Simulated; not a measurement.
Runs of the program on FeNi3 (Awaruite). Symmetry: Pm-3m, No. 221, cubic system. Conventional cell: a = 3.545 Å, b = 3.545 Å, c = 3.545 Å, α = 90.00°, β = 90.00°, γ = 90.00°. Around Ni (site symmetry 4/mmm) lie 8 Ni at 2.51 Å and 4 Fe at 2.51 Å. Fe (site symmetry m-3m) is surrounded by 12 Ni at 2.51 Å.

| level | pressure (GPa) | moment (μB) |
| --- | --- | --- |
| r2SCAN | (a) | 5.33 |
| LDA | -17.2 | 4.69 |
| PBE | (c) | 4.90 |
| PBEsol | (b) | 4.88 |

Alike in all rows: task band structure; potentials or basis all-electron LAPW, scalar-relativistic; spin collinear, ferromagnetic start; cell as given; k mesh 8 × 8 × 8; cutoff (eV) 282; smearing fermi-dirac 0.05 eV; basis error allowed 0.002 eV/atom.

Problem. Fill in the values left out.

Solution. (a) -5.4; (b) -9.4; (c) 0.1.

Cost: 4 timed runs behind this (inputs of 4 atoms) needed 23 to 40 s of wall time each, on 4 threads of Intel Xeon Platinum 8259CL (Skylake/Cascade Lake). The hosts were shared, and the program was a development build.
